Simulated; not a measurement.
InGa₃N₄: random displacements

These are results of an electronic-structure code, DFT PBEsol, scalar-relativistic, plane waves, PAW, not measurements. Settings: plane waves to 420 eV, k-mesh 12×12×4 (Γ-centred), Gaussian smearing 0.05 eV. No spin polarisation. Energies are free energies at this smearing, counted from the undisturbed cell; pressure is positive in compression.

The undisturbed cell (relaxed at this level; it needn't be the usual structure):

```yaml
crystal:
  lattice:
    - [3.26399, 0.00000, 0.00000]
    - [-1.63199, 2.82670, 0.00000]
    - [0.00000, 0.00000, 10.71344]
  atoms:
    - { symbol: In, position: [0.00000, 0.00000, 0.99786] }
    - { symbol: Ga, position: [0.66667, 0.33333, 0.25936] }
    - { symbol: Ga, position: [0.66667, 0.33333, 0.73802] }
    - { symbol: Ga, position: [0.00000, 0.00000, 0.49855] }
    - { symbol: N, position: [0.66667, 0.33333, 0.07984] }
    - { symbol: N, position: [0.66667, 0.33333, 0.55610] }
    - { symbol: N, position: [0.00000, 0.00000, 0.31671] }
    - { symbol: N, position: [0.00000, 0.00000, 0.79536] }
```

The atoms are displaced (Å, in the unstrained cell):

```
atom ux uy uz
 In1  -0.049  -0.048  -0.098
 Ga2   0.064  -0.067  -0.228
 Ga3  -0.143   0.021  -0.023
 Ga4  -0.120  -0.036   0.144
  N5   0.029  -0.006   0.068
  N6   0.159   0.101  -0.057
  N7   0.133  -0.179   0.084
  N8  -0.074   0.213   0.111
```

Strain (Voigt, engineering shear): (-0.0135, -0.0145, 0.0079, 0.0345, 0.0292, -0.0129).

(1) What are the energy change, the stress and the forces?

Results:

(1) ΔE = 362.7 meV/atom; stress (xx, yy, zz, yz, xz, xy; compression positive) (5.43, 11.09, 17.89, -6.21, -3.47, -3.02) GPa.
```csv
atom,Fx (eV/Å),Fy,Fz
In1,0.64,0.36,3.02
Ga2,0.31,-0.46,9.91
Ga3,1.80,1.16,-0.45
Ga4,2.68,0.88,-4.60
N5,-0.72,-0.42,-7.91
N6,-2.77,-1.18,3.63
N7,-0.54,0.80,-1.21
N8,-1.41,-1.15,-2.39
```

Cost: 1 run of about 2.4 core-minutes, on Arm Neoverse V2 (shared hosts).